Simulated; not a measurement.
Level of theory: DFT PBE, scalar-relativistic, plane waves, PAW. All cells share a 420 eV cutoff and Γ-centred k meshes spaced at most 0.3 Å⁻¹ (0.19 for metals, 2π included).

These are static lattice energies at zero pressure. Only the structures computed here compete, so a lower one can exist. No run is spin-polarised.

4 distinct structures were compared, and only named types are asked about.

Question: Which is lower for KCl, the rock salt or the caesium chloride structure, and by how much?

Answer: The rock salt structure, by 78 meV/atom. It takes 32.5 Å³/atom against 28.2.

Cost: 11 of the runs behind this took 0.58 to 36 s of wall time each (median 2 s), on 1 to 4 threads of various AMD EPYC, Arm Neoverse and Intel Xeon processors (where recorded). Some shared hosts; development build.
